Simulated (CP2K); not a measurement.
Runs of CP2K 2026.2 on MnO2. It takes space group P-3m1 (No. 164, trigonal). The conventional cell has a = 2.857 Å, b = 2.857 Å, c = 4.601 Å, α = 90.00°, β = 90.00°, γ = 120.00°. Mn (site symmetry -3m) is surrounded by 6 O at 1.90 Å. Around O (site symmetry 3m) lie 3 Mn at 1.90 Å. Measurements of this composition are mostly on another form, of space group No. 136.

```tsv
level	potentials or basis	smearing	EPS_DEFAULT	points a segment of the path (NPOINTS)	bands added on the path	CUTOFF of the grids	pressure (GPa)	moment (μB)	largest force (eV/Å)
PBEsol	GTH_POTENTIALS Mn GTH-PBE-q15; POTENTIAL_UZH O GTH-PBE-q6; TZVP-MOLOPT-SR-GTH, TZVP-MOLOPT-PBE-GTH basis	fermi-dirac 0.0259 eV	1.0E-9	10	2	600 Ry	-0.8	3.00	0.06
PBE	GTH_POTENTIALS Mn GTH-PBE-q15; POTENTIAL_UZH O GTH-PBE-q6; TZVP-MOLOPT-SR-GTH, TZVP-MOLOPT-PBE-GTH basis	fermi-dirac 0.05 eV	1.0E-9	10	4	600 Ry	(b)	3.00	0.37
r2SCAN	POTENTIAL_UZH Mn GTH-SCAN-q15, O GTH-SCAN-q6; TZVP-MOLOPT-SR-GTH, TZVP-MOLOPT-SCAN-GTH basis	fermi-dirac 0.01 eV	1.0E-10	10	6	850 Ry	1.5	3.00	(a)
LDA	GTH_POTENTIALS Mn GTH-PADE-q15, O GTH-PADE-q6; TZVP-MOLOPT-SR-GTH, TZVP-MOLOPT-PBE-GTH basis	fermi-dirac 0.1 eV	1.0E-10	8	6	600 Ry	-9.2	3.00	0.40
```

Alike in all rows: task band structure; spin collinear, ferromagnetic start; cell as given; k mesh 11 × 11 × 6.

Q: Fill in the values left out.

A: (a) 0.09; (b) 5.5.

Caveats: the basis of atomic orbitals isn't converged, which shifts pressures, moduli and gaps; a cell with one magnetic atom can't hold antiferromagnetic order, which such compounds often take; the potentials were made for another functional, which shifts forces and pressure (some runs).

Wall times with 3 atoms in the input: LDA band structure, 3.2 min; PBEsol band structure, 11 min; PBE band structure, 11 min; r2SCAN band structure, 12 min. They ran on one thread of AMD EPYC 7R43 (Zen 3). Launch command: `OMP_NUM_THREADS=1 cp2k.psmp -i mno2_bands.inp -o mno2_bands.out`. This isn't a like-for-like benchmark. The hosts were shared with other jobs, which can slow a run.
